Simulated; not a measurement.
## Two states of FeBiO$_{3}$

```xyz
10
Lattice="2.8507 1.6459 4.7296 -2.8507 1.6459 4.7296 0.0000 -3.2918 4.7296" Properties=species:S:1:pos:R:3 pbc="T T T"
Bi    0.0000    0.0000    0.0000
Bi    0.0000    0.0000    7.0944
Fe    0.0000    0.0000    3.1624
Fe    0.0000    0.0000   10.2568
O    -0.3324   -1.5619    8.8270
O     1.5189    0.4931    8.8270
O    -1.1865    1.0688    8.8270
O     1.1865   -2.2229    6.4622
O    -2.5183    0.0839    6.4622
O     1.3319    2.1390    6.4622
```

The numbers come from plane-wave PAW DFT: PBE, with U_eff = 2.93 eV on Fe d (all-electron-ortho-atomic projectors), 420 eV, 4×4×4 Γ-centred k points, fermi-dirac occupations (width 0.0861 eV). Nothing was relaxed.

State A: Fe3 up, Fe4 down (collinear spin). State B: Fe3 up, Fe4 up (collinear spin).

Task: Compare the two self-consistent states.

Result: State A is lower by 54.0 meV an atom at zero smearing.

```
state  free energy (meV/atom)  largest moment in a small sphere (μB)  net moment (μB/cell)  gap on mesh (eV)  pressure (GPa)  largest force (eV/Å)
    A                     0.0                                   3.78                  0.00              2.01            -5.7                  0.82
    B                    53.9                                   3.89                  9.99              0.81            -4.3                  0.82
```

Origin: a database entry at a rescaled volume. Caveats: no spin-orbit coupling, which can shift this gap by tenths of an eV; gaps of Fe, Co and Ni magnets come out low on these datasets.

Cost: of two timed runs behind this (inputs of 10 atoms), the shorter took 76 s of wall time and the longer 1.8 min, on 2 threads (processor not recorded). The program was a development build.
